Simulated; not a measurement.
## Zone-centre phonons of ZnPt$_{3}$ at 5 GPa: input and output

All numbers below come from DFT PBEsol, scalar-relativistic, plane waves, PAW.

Launched with:
```bash
dft run input.yaml --threads 1 --pin off --max-ram 3072MiB --backend cpu --events-out ev --progress --plain --runs-dir out
```

Input (bare energies are in eV):
```yaml
crystal:
  lattice:
    - [3.8520297765, 0.0, 0.0]
    - [0.0, 3.8520297765, 0.0]
    - [0.0, 0.0, 3.8520297765]
  atoms:
    - { symbol: Zn, position: [0.0, 0.0, 0.0] }
    - { symbol: Pt, position: [0.0, 0.5, 0.5] }
    - { symbol: Pt, position: [0.5, 0.0, 0.5] }
    - { symbol: Pt, position: [0.5, 0.5, 0.0] }
basis:
  ecutwfc: 420
kpoints:
  mp_grid: { grid: [12, 12, 12] }
hamiltonian:
  xc: pbesol
scf:
  occupations: { method: fermi_dirac, width: 0.15 }
output:
  eigenvalues: true
phonons:
  method: dfpt
  eigenvectors: true
```

Results section of the output:
```
--- Phonons (Γ-DFPT): 3 representative perturbations + reference, on 343 of 1728 k-points (Σ response iterations 20) ---
  k mesh reduced under 8 symmetry operations, with k and −k counted as one. Each operation leaves every solved displacement unchanged or reverses it
  ASR residual: 2.551e-4 → 0.000e0 eV/Å²; symmetrization residual: 2.308e-5 eV/Å²
  ASR residual per site (eV/Å²): 7.28e-5 2.55e-4 2.55e-4 2.55e-4
  Γ frequencies (cm⁻¹): 0.00 0.00 0.00 116.03 116.03 116.03 144.23 144.23 144.23 207.36 207.36 207.36
  non-analytic LO–TO correction: not included (Born effective charges unavailable; polar crystals: no LO–TO splitting at Γ)
```

It took 8.5 min on 1 thread of Arm Neoverse V1, on a shared host, peak memory 1.9 GiB.

In a metal, frequencies and elastic constants depend on the k mesh and the smearing, soft modes and shear constants most. Spin–orbit coupling is left out, which can shift energies with elements as heavy as these. Other phases may be more stable at this pressure.